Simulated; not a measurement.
A 3-atom cell of Na2Te started from a crystallographic database, relaxed with r2SCAN in a plane-wave code. It is cubic, Fm-3m (No. 225); conventional cell a = 7.278 Å, 32.13 Å³ an atom. Around Na lie 4 Te at 3.15 Å; around Te lie 8 Na at 3.15 Å.

The axes x, y and z are those of this cell:
```yaml
crystal:
  lattice:
    - [0.00000, 3.63908, 3.63908]
    - [3.63908, 0.00000, 3.63908]
    - [3.63908, 3.63908, 0.00000]
  atoms:
    - { symbol: Na, position: [0.25000, 0.25000, 0.25000] }
    - { symbol: Na, position: [0.75000, 0.75000, 0.75000] }
    - { symbol: Te, position: [0.00000, 0.00000, 0.00000] }
```

Unstrained: With PBE the gap is 2.088 eV and direct, at Γ. The r2SCAN gap is direct at Γ: 2.668 eV. HSE06 gives a direct gap of 2.886 eV at Γ. Meshes: PBE 6×6×6, r2SCAN 6×6×6, HSE06 4×4×4. Strains are changes of length per length, and xy shears are angles. After each strain the atoms were relaxed again with r2SCAN in this cell and within any symmetry left, so distortions that break it or need a larger cell weren't tested; points keep the names that they have in the unstrained zone. The values are computed, spin-unpolarised, and not measurements.

(1) Estimate what biaxial -2.69 % in x and y, z held does to the gap.

(2) Apply isotropic +3.83 % on every length. How far does the gap move, against the unstrained cell?

(3) Estimate what xy shear, engineering strain (angle) +2.73 % does to the gap.

(4) One strain changed the r2SCAN stress by xx +0.31, yy +0.31, zz +0.80 GPa (compression positive) and the gap by +0.029 eV (PBE), +0.034 eV (r2SCAN), +0.035 eV (HSE06). Which kind of strain was it, and roughly how large?

Results:

(1) PBE: the gap goes from 2.088 to 2.214 eV (+0.126 eV); with r2SCAN the top three valence levels at Γ, degenerate before, become 2+1 from the top over 59 meV. r2SCAN: the gap goes from 2.668 to 2.808 eV (+0.140 eV). HSE06: the gap goes from 2.886 to 3.028 eV (+0.142 eV). The r2SCAN energy rises by 7.6 meV an atom.

(2) PBE: the gap goes from 2.088 to 1.808 eV (-0.280 eV). r2SCAN: the gap goes from 2.668 to 2.363 eV (-0.305 eV). HSE06: the gap goes from 2.886 to 2.571 eV (-0.315 eV). The r2SCAN energy rises by 24.1 meV an atom.

(3) PBE: the gap goes from 2.088 to 2.041 eV (-0.047 eV); with r2SCAN the top three valence levels at Γ, degenerate before, become 1+1+1 from the top over 87 meV. r2SCAN: the gap goes from 2.668 to 2.619 eV (-0.049 eV). HSE06: the gap goes from 2.886 to 2.838 eV (-0.048 eV). The r2SCAN energy rises by 1.0 meV an atom.

(4) Uniaxial -2.18 % along z, other directions held. The pattern of the stress gives the kind; the size needs the stiffness, so it is an estimate.

No spin-orbit coupling is included; it can move band edges with weight on the heavy atoms by tenths of an eV.

The meshes of the hybrids are coarse, so their gaps aren't converged to the digits shown.

The splittings at Γ are without spin-orbit coupling, which is tenths of an eV in such compounds, regroups them and changes the shifts of the gap.

Wall-clock times with 3 atoms in the input: PBE single point (5 runs), 1.5 to 2.2 s each; r2SCAN single point (5 runs), 3.2 to 5.6 s each; HSE06 single point (5 runs), 25 to 35 s each. They ran on 4 threads of Arm Neoverse V1. Launch command: `dft run input.yaml --threads 4 --pin off --max-ram 4608MiB --backend cpu --events-out ev --progress --plain --runs-dir out`. Each time covers all that its run computed. The hosts were shared with other jobs. The program was a development build.
